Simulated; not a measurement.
**SiO2 (I-42d): Sn in place of Si**

What happens around Sn in place of Si in SiO2 (I-42d)? The defect sits in a supercell of 24 host atoms, whose cell is held.

Method: DFT PBEsol, scalar-relativistic, plane waves, PAW.

2 further runs of the same task are left out: 2 set aside as unsound or not needed.

**1. The system as given**

The cell holds 24 atoms (O16Si7Sn): a = 7.045 Å, b = 7.045 Å, c = 7.335 Å, α = 90.00°, β = 90.00°, γ = 90.00°.

As a file:

```xyz
24
Lattice="4.9817 4.9817 0.0000 4.9817 -4.9817 0.0000 0.0000 0.0000 -7.3354" Properties=species:S:1:pos:R:3 pbc="T T T"
Sn    2.4909    2.4909   -3.6677
Si    4.9817    0.0000    0.0000
Si    2.4909   -2.4909   -3.6677
Si    0.0000    0.0000    0.0000
Si    2.4909    0.0000   -1.8339
Si    4.9817   -2.4909   -5.5016
Si    7.4726    0.0000   -1.8339
Si    4.9817    2.4909   -5.5016
O     2.9713   -1.2454   -2.7508
O     5.4621   -3.7363   -6.4185
O     7.9530   -1.2454   -2.7508
O     5.4621    1.2454   -6.4185
O     3.7363    0.4804   -0.9169
O     6.2272   -2.0105   -4.5846
O     8.7181    0.4804   -0.9169
O     6.2272    2.9713   -4.5846
O     1.2454   -0.4804   -0.9169
O     3.7363   -2.9713   -4.5846
O     6.2272   -0.4804   -0.9169
O     3.7363    2.0105   -4.5846
O     2.0105    1.2454   -2.7508
O     4.5014   -1.2454   -6.4185
O     6.9922    1.2454   -2.7508
O     4.5014    3.7363   -6.4185
```

The host was relaxed before at PBEsol: a = 4.982 Å, b = 4.982 Å, c = 7.335 Å, α = 90.00°, β = 90.00°, γ = 90.00° (conventional cell), 15.171 Å³/atom.

Places, in fractions of the supercell: Sn in place of Si at (0.500, 0.000, 0.500). The start keeps the symmetry of the ideal site.

Earlier runs gave the host's free energy in this supercell, -13972.985 eV, its gap, 5.82 eV.

**2. Charge 0, atoms relaxed**

Contents of input.yaml:

```yaml
crystal:
  lattice:
    - [4.981749744, 4.981749744, 0.0]
    - [4.981749744, -4.981749744, 0.0]
    - [0.0, 0.0, -7.3354252818]
  atoms:
    - { symbol: Sn, position: [0.5, 0.0, 0.5] }
    - { symbol: Si, position: [0.5, 0.5, 0.0] }
    - { symbol: Si, position: [0.0, 0.5, 0.5] }
    - { symbol: Si, position: [0.0, 0.0, 0.0] }
    - { symbol: Si, position: [0.25, 0.25, 0.25] }
    - { symbol: Si, position: [0.25, 0.75, 0.75] }
    - { symbol: Si, position: [0.75, 0.75, 0.25] }
    - { symbol: Si, position: [0.75, 0.25, 0.75] }
    - { symbol: O, position: [0.1732143199, 0.4232143199, 0.375] }
    - { symbol: O, position: [0.1732143199, 0.9232143199, 0.875] }
    - { symbol: O, position: [0.6732143199, 0.9232143199, 0.375] }
    - { symbol: O, position: [0.6732143199, 0.4232143199, 0.875] }
    - { symbol: O, position: [0.4232143199, 0.3267856801, 0.125] }
    - { symbol: O, position: [0.4232143199, 0.8267856801, 0.625] }
    - { symbol: O, position: [0.9232143199, 0.8267856801, 0.125] }
    - { symbol: O, position: [0.9232143199, 0.3267856801, 0.625] }
    - { symbol: O, position: [0.0767856801, 0.1732143199, 0.125] }
    - { symbol: O, position: [0.0767856801, 0.6732143199, 0.625] }
    - { symbol: O, position: [0.5767856801, 0.6732143199, 0.125] }
    - { symbol: O, position: [0.5767856801, 0.1732143199, 0.625] }
    - { symbol: O, position: [0.3267856801, 0.0767856801, 0.375] }
    - { symbol: O, position: [0.3267856801, 0.5767856801, 0.875] }
    - { symbol: O, position: [0.8267856801, 0.5767856801, 0.375] }
    - { symbol: O, position: [0.8267856801, 0.0767856801, 0.875] }
  host:
    lattice:
      - [-2.490874872, 2.490874872, 3.6677126409]
      - [2.490874872, -2.490874872, 3.6677126409]
      - [2.490874872, 2.490874872, -3.6677126409]
    atoms:
      - { symbol: Si, position: [0.0, 0.0, 0.0] }
      - { symbol: Si, position: [0.75, 0.25, 0.5] }
      - { symbol: O, position: [0.375, 0.2214286398, 0.3464286398] }
      - { symbol: O, position: [0.9714286398, 0.625, 0.8464286398] }
      - { symbol: O, position: [0.7785713602, 0.125, 0.1535713602] }
      - { symbol: O, position: [0.875, 0.0285713602, 0.6535713602] }
basis:
  ecutwfc: 420
  xc_grid: 2
kpoints:
  mp_grid: { grid: [2, 2, 2], shift: [0.5, 0.5, 0.5] }
hamiltonian:
  xc: pbesol
scf:
  occupations: { method: gaussian, width: 0.02 }
output:
  forces: true
  stress: false
  eigenvalues: true
  charged_corrections: { defect_position: [0.5, 0.0, 0.5] }
  write_density: true
  write_potential: true
  elf: true
  volumetric_format: npy
relax:
  adjacent_minimum: "off"
  f_tol: 0.03
  max_steps: 40
```

Launch:

```sh
> dft run input.yaml --threads 8 --pin off --max-ram 16384MiB --backend cpu --events-out ev --progress --plain --runs-dir out
```

Log (excerpt; [...] marks lines left out):

```text
Warning: RAYON_NUM_THREADS=8 ignored (pool sized by the plan → 8); use --threads N
[...]
Pseudopotentials: kind: paw
Pseudopotential: Sn, paw, valence charge 14, recommended cutoff 420 eV (normal), Sn.paw
Pseudopotential: Si, paw, valence charge 4, recommended cutoff 420 eV (normal), Si.paw
Pseudopotential: O, paw, valence charge 6, recommended cutoff 420 eV (normal), O.paw
Functional definition: PBEsol
[...]
Crystal: 24 atoms, lattice volume = 364.099 Å³
Basis set: ecut = 420 eV, 7109 PW (Γ), exchange–correlation on 96×96×100 points (8 copies of the dense FFT grid, shifted against one another)
Bands: 93, of which v1, the nominal top of the filled ones, is band 69 counted from 1 (68 counted from 0)
Symmetry: 4 space group operations
Space group: P-4 (ITA 81), of the structure as read, at distance tolerance 7.1e-5 Å
k-points: 1 of 8 (time reversal used)
[...]
SCF iter   1: F=—  HF=-19287.889507 eV  |F-HF|=—  |Δ(HF+E_count)|=         —  Δρ=1.05e-2  dr2=3.00e-1  ethr=1.77e-3  ⟨swp⟩=6.0  Hψ=439  notcnv=0  defer=13
[...]
relax step   1: F+E_penalty+E_count = -19287.81351141 eV  Δ(F+E_penalty+E_count) = +0.000e0 eV  max|allowed force component| = 1.437e1 eV/Å  Δτ_max = 0.0000 Å  (6 SCF iters, dr2 threshold 2.25e-5 eV, accepted)
[...]
relax step   2: F+E_penalty+E_count = -19295.21517242 eV  Δ(F+E_penalty+E_count) = -7.402e0 eV  max|allowed force component| = 2.087e0 eV/Å  Δτ_max = 0.1892 Å  (7 SCF iters, dr2 threshold 1.00e-4 eV, accepted)
[...]
relax step   3: F+E_penalty+E_count = -19296.19642506 eV  Δ(F+E_penalty+E_count) = -9.813e-1 eV  max|allowed force component| = 7.074e-1 eV/Å  Δτ_max = 0.2000 Å  (6 SCF iters, dr2 threshold 1.00e-4 eV, accepted)
[...]
SCF iter   4: F=—  HF=-19296.370130 eV  |F-HF|=—  |Δ(HF+E_count)|=   3.61e-3  Δρ=4.72e-4  dr2=4.46e-4  ethr=1.28e-5  ⟨swp⟩=2.0  Hψ=128  notcnv=0  defer=20
```

**3. The log goes on: Sn_Si, charge +0, atoms relaxed at the host's cell**

Output, continued:

```text
SCF iter   5: F=—  HF=-19296.370365 eV  |F-HF|=—  |Δ(HF+E_count)|=   2.35e-4  Δρ=1.42e-4  dr2=5.89e-5  ethr=3.23e-7  ⟨swp⟩=2.0  Hψ=141  notcnv=0  defer=20
SCF iter   6: F=-19296.370379 eV  HF=-19296.370374 eV  |F-HF|=4.90e-6  |Δ(HF+E_count)|=   8.27e-6  Δρ=5.61e-5  dr2=9.86e-6  ethr=2.27e-8  ⟨swp⟩=22.0  Hψ=1112  notcnv=0
SCF 4 converged in 6 iterations: F = -19296.370379 eV  dr2 = 9.86e-6
relax step   4: F+E_penalty+E_count = -19296.37037863 eV  Δ(F+E_penalty+E_count) = -1.740e-1 eV  max|allowed force component| = 1.192e-1 eV/Å  Δτ_max = 0.0977 Å  (6 SCF iters, dr2 threshold 3.13e-5 eV, accepted)
SCF iter   1: F=—  HF=-19296.373167 eV  |F-HF|=—  |Δ(HF+E_count)|=         —  Δρ=1.13e-3  dr2=2.58e-3  ethr=1.94e-5  ⟨swp⟩=3.0  Hψ=187  notcnv=0  defer=20
preconditioner: auto → Resta (q_TF=auto, 2.321 Å⁻¹)  ε∞=2.8  [insulator: Δε(μ)=4.739 eV  Ē_g=16.893 eV  σ=0.020 eV  W_gap=1.00  n_scr=80 (ndim 8)  ℏωp=22.9 eV  f_vac=0.233  D(μ)=0.00/eV (n_scr^D=0)  ε∞_Penn≈2.8]
SCF iter   2: F=—  HF=-19296.372651 eV  |F-HF|=—  |Δ(HF+E_count)|=   5.16e-4  Δρ=5.86e-4  dr2=7.20e-4  ethr=1.87e-6  ⟨swp⟩=1.0  Hψ=107  notcnv=0  defer=20
SCF iter   3: F=—  HF=-19296.372555 eV  |F-HF|=—  |Δ(HF+E_count)|=   9.62e-5  Δρ=2.34e-4  dr2=1.47e-4  ethr=5.22e-7  ⟨swp⟩=2.0  Hψ=124  notcnv=0  defer=20
SCF iter   4: F=—  HF=-19296.372521 eV  |F-HF|=—  |Δ(HF+E_count)|=   3.35e-5  Δρ=4.06e-5  dr2=5.49e-6  ethr=1.06e-7  ⟨swp⟩=2.0  Hψ=124  notcnv=0  defer=20
SCF iter   5: F=—  HF=-19296.372947 eV  |F-HF|=—  |Δ(HF+E_count)|=   4.26e-4  Δρ=1.85e-5  dr2=9.79e-7  ethr=3.98e-9  ⟨swp⟩=2.0  Hψ=124  notcnv=0  defer=20
SCF iter   6: F=—  HF=-19296.372947 eV  |F-HF|=—  |Δ(HF+E_count)|=   1.20e-7  Δρ=6.18e-6  dr2=1.40e-7  ethr=7.09e-10  ⟨swp⟩=2.0  Hψ=136  notcnv=0  defer=20
SCF iter   7: F=-19296.372947 eV  HF=-19296.372947 eV  |F-HF|=2.09e-8  |Δ(HF+E_count)|=   8.17e-8  Δρ=2.25e-6  dr2=1.87e-8  ethr=7.25e-11  ⟨swp⟩=17.0  Hψ=769  notcnv=0
SCF 5 converged in 7 iterations: F = -19296.372947 eV  dr2 = 1.87e-8
relax step   5: F+E_penalty+E_count = -19296.37294744 eV  Δ(F+E_penalty+E_count) = -2.569e-3 eV  max|allowed force component| = 4.599e-2 eV/Å  Δτ_max = 0.0128 Å  (7 SCF iters, accepted)
SCF iter   1: F=—  HF=-19296.377357 eV  |F-HF|=—  |Δ(HF+E_count)|=         —  Δρ=2.02e-3  dr2=8.27e-3  ethr=6.65e-5  ⟨swp⟩=3.0  Hψ=187  notcnv=0  defer=20
preconditioner: auto → Resta (q_TF=auto, 2.321 Å⁻¹)  ε∞=2.8  [insulator: Δε(μ)=4.755 eV  Ē_g=16.916 eV  σ=0.020 eV  W_gap=1.00  n_scr=80 (ndim 8)  ℏωp=22.9 eV  f_vac=0.233  D(μ)=0.00/eV (n_scr^D=0)  ε∞_Penn≈2.8]
SCF iter   2: F=—  HF=-19296.375472 eV  |F-HF|=—  |Δ(HF+E_count)|=   1.88e-3  Δρ=1.06e-3  dr2=2.40e-3  ethr=5.99e-6  ⟨swp⟩=1.0  Hψ=107  notcnv=0  defer=20
SCF iter   3: F=—  HF=-19296.374966 eV  |F-HF|=—  |Δ(HF+E_count)|=   5.05e-4  Δρ=4.01e-4  dr2=3.85e-4  ethr=1.74e-6  ⟨swp⟩=2.0  Hψ=126  notcnv=0  defer=20
SCF iter   4: F=—  HF=-19296.374867 eV  |F-HF|=—  |Δ(HF+E_count)|=   9.93e-5  Δρ=7.97e-5  dr2=1.23e-5  ethr=2.79e-7  ⟨swp⟩=2.0  Hψ=137  notcnv=0  defer=20
SCF iter   5: F=—  HF=-19296.375493 eV  |F-HF|=—  |Δ(HF+E_count)|=   6.26e-4  Δρ=3.30e-5  dr2=2.92e-6  ethr=8.88e-9  ⟨swp⟩=2.0  Hψ=133  notcnv=0  defer=20
SCF iter   6: F=—  HF=-19296.375493 eV  |F-HF|=—  |Δ(HF+E_count)|=   5.17e-7  Δρ=1.15e-5  dr2=4.22e-7  ethr=2.12e-9  ⟨swp⟩=2.0  Hψ=136  notcnv=0  defer=20
SCF iter   7: F=-19296.375493 eV  HF=-19296.375493 eV  |F-HF|=1.23e-8  |Δ(HF+E_count)|=   1.91e-7  Δρ=5.72e-6  dr2=8.98e-8  ethr=7.25e-11  ⟨swp⟩=18.0  Hψ=826  notcnv=0
SCF 6 converged in 7 iterations: F = -19296.375493 eV  dr2 = 8.98e-8
relax step   6: F+E_penalty+E_count = -19296.37549274 eV  Δ(F+E_penalty+E_count) = -2.545e-3 eV  max|allowed force component| = 8.441e-3 eV/Å  Δτ_max = 0.0226 Å  (7 SCF iters, accepted)
SCF converged after 7 iterations
Free energy (F): -19296.375493 eV
Harris-Foulkes:  -19296.375493 eV  (|F-HF|=1.23e-8)
Internal energy: -19296.375493 eV  (E = F + TS)
E sigma→0 (E₀):  -19296.375493 eV
Fermi energy:    3.473376 eV
--- Per-component energies (eV) ---
  E_band       = -866.013009
  E_kinetic    = 3343.037251
  E_local      = -10494.890198  (includes V_loc(G=0)·N_el)
  E_nonlocal   = 916.738644
  E_hartree    = 4136.258415
  E_xc         = -1931.657594
  E_vxc        = -1926.309636  (∫ρ·V_xc dr)
  E_paw        = -10020.977703  (= ΣΔE_a)
  E_vpaw       = -977.142959  (= ΣTr[D̂ρ^β])
  E_aug_tail   = 0.040970  (compensation charges beyond the density's cutoff)
  E_ewald      = -5245.995649
  E_core_change = 1.070371  (= ΣΔE_core)
  E_smearing   = -0.000000  (= −TS)
  E_closure    = -0.000000  (closes the sum)
  Σ components = -19296.375493   (vs F -19296.375493, Δ=0.00e0)
--- Forces (eV/Å), atoms counted from 1 ---
  atom   1  Sn    -0.00000000    -0.00000000     0.00000000
  atom   2  Si    -0.00000000     0.00000000    -0.00397701
  atom   3  Si    -0.00000000     0.00000000     0.00000000
  atom   4  Si    -0.00000000    -0.00000000     0.00397701
  atom   5  Si    -0.00844107     0.00700812    -0.00109245
  atom   6  Si     0.00700812     0.00844107     0.00109245
  atom   7  Si     0.00844107    -0.00700812    -0.00109245
  atom   8  Si    -0.00700812    -0.00844107     0.00109245
  atom   9  O     -0.00256647    -0.00073722    -0.00290049
  atom  10  O     -0.00180628    -0.00792118    -0.00256341
  atom  11  O     -0.00149173     0.00142451     0.00299905
  atom  12  O     -0.00074004     0.00273976     0.00090953
  atom  13  O      0.00792118    -0.00180628     0.00256341
  atom  14  O     -0.00142451    -0.00149173    -0.00299905
  atom  15  O     -0.00273976    -0.00074004    -0.00090953
  atom  16  O      0.00073722    -0.00256647     0.00290049
  atom  17  O      0.00273976     0.00074004    -0.00090953
  atom  18  O     -0.00073722     0.00256647     0.00290049
  atom  19  O     -0.00792118     0.00180628     0.00256341
  atom  20  O      0.00142451     0.00149173    -0.00299905
  atom  21  O      0.00149173    -0.00142451     0.00299905
  atom  22  O      0.00074004    -0.00273976     0.00090953
  atom  23  O      0.00256647     0.00073722    -0.00290049
  atom  24  O      0.00180628     0.00792118    -0.00256341
  max |Σ_I F_I| component: 6.94e-18 eV/Å
--- Band table (eV) ---
  k-point 0: bands = ["-18.8653", "-18.8562", "-18.8553", "-18.2133", "-18.1911", "-17.6506", "-17.3022", "-17.2854", "-16.9970", "-16.5460", "-16.5247", "-16.1890", "-15.9337", "-15.9136", "-15.8842", "-15.8424", "-15.7995", "-15.7900", "-15.0039", "-14.9773", "-14.9588", "-7.3333", "-6.5904", "-6.5376", "-6.0588", "-5.1898", "-5.0515", "-4.9280", "-4.3544", "-4.1138", "-3.8770", "-3.8289", "-3.7466", "-3.6505", "-3.0394", "-3.0084", "-2.7983", "-1.6452", "-1.5834", "-1.5120", "-1.4127", "-1.3167", "-1.2305", "-1.0748", "-0.9759", "-0.9213", "-0.8466", "-0.7600", "-0.6274", "-0.5339", "-0.3895", "-0.3804", "-0.2259", "-0.1727", "-0.0686", "-0.0380", "0.0949", "0.1515", "0.2880", "0.3847", "0.4972", "0.6258", "0.7197", "0.7631", "0.8498", "0.9128", "0.9560", "1.0558", "1.0959", "5.8509", "8.1621", "8.9902", "9.0712", "9.5783", "9.8134", "9.9798", "10.2184", "10.4485", "10.6565", "10.7286", "10.8400", "10.9133", "11.0460", "11.1688", "11.4400", "11.6024", "11.6714", "11.8056", "12.0149", "12.1111", "12.2668", "12.3657", "12.4894"]
--- Relaxed structure (6 steps of the walk, 6 accepted, 0 SCFs on fresh bases) ---
  F+E_penalty+E_count = -19296.37549274 eV   max|allowed force component| = 8.441e-3 eV/Å
  atoms:
    - { symbol: Sn, position: [0.49999999999999994, 0.0, 0.49999999999999994] }
    - { symbol: Si, position: [0.49999999999999994, 0.49999999999999994, 0.024143206899526003] }
    - { symbol: Si, position: [0.0, 0.49999999999999994, 0.49999999999999994] }
    - { symbol: Si, position: [-2.017656076132078e-19, -7.667093089301924e-19, -0.024143206899526003] }
    - { symbol: Si, position: [0.23319326491549508, 0.24094507908953228, 0.23870169575185624] }
    - { symbol: Si, position: [0.25905492091046767, 0.733193264915495, 0.7612983042481438] }
    - { symbol: Si, position: [0.7668067350845049, 0.7590549209104678, 0.23870169575185624] }
    - { symbol: Si, position: [0.7409450790895322, 0.2668067350845049, 0.7612983042481438] }
    - { symbol: O, position: [0.16180340222353, 0.40878590080846017, 0.3718216603115638] }
    - { symbol: O, position: [0.1800330899329835, 0.9271752131090866, 0.85573192405675] }
    - { symbol: O, position: [0.7209782453894551, 0.9520478765326592, 0.35127881735119887] }
    - { symbol: O, position: [0.6829668931717113, 0.43058051699754263, 0.9066300618892661] }
    - { symbol: O, position: [0.4271752131090865, 0.31996691006701644, 0.14426807594324986] }
    - { symbol: O, position: [0.452047876532659, 0.7790217546105449, 0.6487211826488011] }
    - { symbol: O, position: [0.9305805169975426, 0.8170331068282887, 0.09336993811073388] }
    - { symbol: O, position: [0.9087859008084602, 0.3381965977764699, 0.6281783396884361] }
    - { symbol: O, position: [0.06941948300245743, 0.18296689317171122, 0.09336993811073388] }
    - { symbol: O, position: [0.09121409919153989, 0.6618034022235301, 0.6281783396884361] }
    - { symbol: O, position: [0.5728247868909134, 0.6800330899329835, 0.14426807594324986] }
    - { symbol: O, position: [0.5479521234673408, 0.22097824538945496, 0.6487211826488011] }
    - { symbol: O, position: [0.2790217546105449, 0.047952123467340874, 0.35127881735119887] }
    - { symbol: O, position: [0.3170331068282886, 0.5694194830024573, 0.9066300618892661] }
    - { symbol: O, position: [0.8381965977764698, 0.5912140991915398, 0.3718216603115638] }
    - { symbol: O, position: [0.8199669100670164, 0.07282478689091332, 0.85573192405675] }
```

Wall time 7.9 s (8 threads of Arm Neoverse V2, shared host); peak memory 0.53 GiB.

The steps of the relaxation:

| step | energy from step 1 (eV/cell) | largest force component (eV/Å) |
| --- | --- | --- |
| 1 | 0.0000 | 14.3712 |
| 2 | -7.4017 | 2.0870 |
| 3 | -8.3829 | 0.7074 |
| 4 | -8.5569 | 0.1192 |
| 5 | -8.5594 | 0.0460 |
| 6 | -8.5620 | 0.0084 |

Step 1 is the start.

The largest move, 0.43 Å, is shared by several atoms, O11 among them.

It ends with free energy -19296.375 eV, gap on the mesh 4.75 eV.

Density in a lattice plane of the grid's cell (edges 7.05 and 7.34 Å, at 0.221 of the third edge), which holds Si and O.

Values in e/Å³, 12 rows by 12 columns:
```
0.07 0.08 0.04 0.01 0.01 0.01 0.02 0.04 0.11 0.22 0.23 0.11
0.04 0.01 0.01 0.00 0.01 0.02 0.06 0.13 0.22 0.41 0.49 0.16
0.06 0.01 0.00 0.00 0.01 0.11 0.71 1.06 0.49 0.15 0.36 0.20
0.18 0.03 0.00 0.00 0.03 0.35 4.98 5.81 0.99 0.27 0.45 0.53
0.17 0.03 0.01 0.01 0.03 0.23 2.13 2.66 0.42 0.13 0.28 0.46
0.05 0.03 0.03 0.04 0.04 0.07 0.21 0.22 0.08 0.03 0.06 0.09
0.02 0.06 0.13 0.17 0.11 0.06 0.04 0.03 0.02 0.01 0.01 0.02
0.03 0.11 0.27 0.36 0.26 0.09 0.04 0.01 0.01 0.01 0.00 0.01
0.10 0.28 0.22 0.10 0.36 0.31 0.14 0.03 0.01 0.00 0.01 0.02
0.81 2.11 0.92 0.25 0.61 1.10 0.46 0.06 0.01 0.00 0.01 0.09
2.26 5.89 1.12 0.21 0.29 0.62 0.30 0.05 0.01 0.01 0.02 0.16
0.49 0.94 0.27 0.05 0.05 0.08 0.06 0.03 0.03 0.04 0.05 0.09
```
Columns run along the first of these edges and rows up along the second, over one cell in 12 and 12 even steps from the bottom left corner. Atoms in the plane (fractional): Si at (0.23, 0.24), O at (0.55, 0.65).

ELF in the same plane.

Ten even steps from '0' (0.00) to '9' (0.86):
```
256641000000000001122100
011100000000000112355420
000000000000011112467531
000000000024555411245310
100000000368999851012211
421000001589988994014555
752000001589835995246888
741000000379988973137898
520000000036899751025787
100000000002455420002453
000000011000111100000110
001111222100000000000000
001222343210000000000000
001111122111000000000000
334311212445431000000002
788852126788863000000146
999995148899974100000268
987996236899962000000269
999985114788630000000038
899973001354200000000004
```
Columns run along the first of these edges and rows up along the second, over one cell in 24 and 20 even steps from the bottom left corner. Atoms in the plane (fractional): Si at (0.23, 0.24), O at (0.55, 0.65).

Both are smooth fields of the valence electrons: close to the nuclei they are not physical.

Outside the cores ELF peaks at 0.87 beside O, off the lines to its neighbours, 0.6 Å from O; 0.86 in the shell around O, 0.6 Å from O; 0.86 on the O–Si line, 0.7 Å from O.

**4. The neighbours**

| state | neighbours of the first change (round the atom where it ends) | largest move from the ideal sites (Å) | cell moment (μB) | gap on the mesh (eV) |
| --- | --- | --- | --- | --- |
| ideal sites | 4 O at 1.62 Å |  | 0.00 |  |
| charge 0 | 4 O at 1.93 Å | 0.43 | 0.00 | 4.75 |

**5. What came out**

```
                 quantity    value
formation energy, neutral  4.90 eV
    largest move, neutral   0.43 Å
```

What this shows: With atoms taken from and given to the elements' standard states, the neutral defect costs 4.90 eV; that is one limit of the chemical potentials, and it holds no correction for gases. In the neutral cell the 4 nearest neighbours move out by 0.31 Å on average. A cell of 24 atoms is small: the defect feels its images, and no test of size was made.
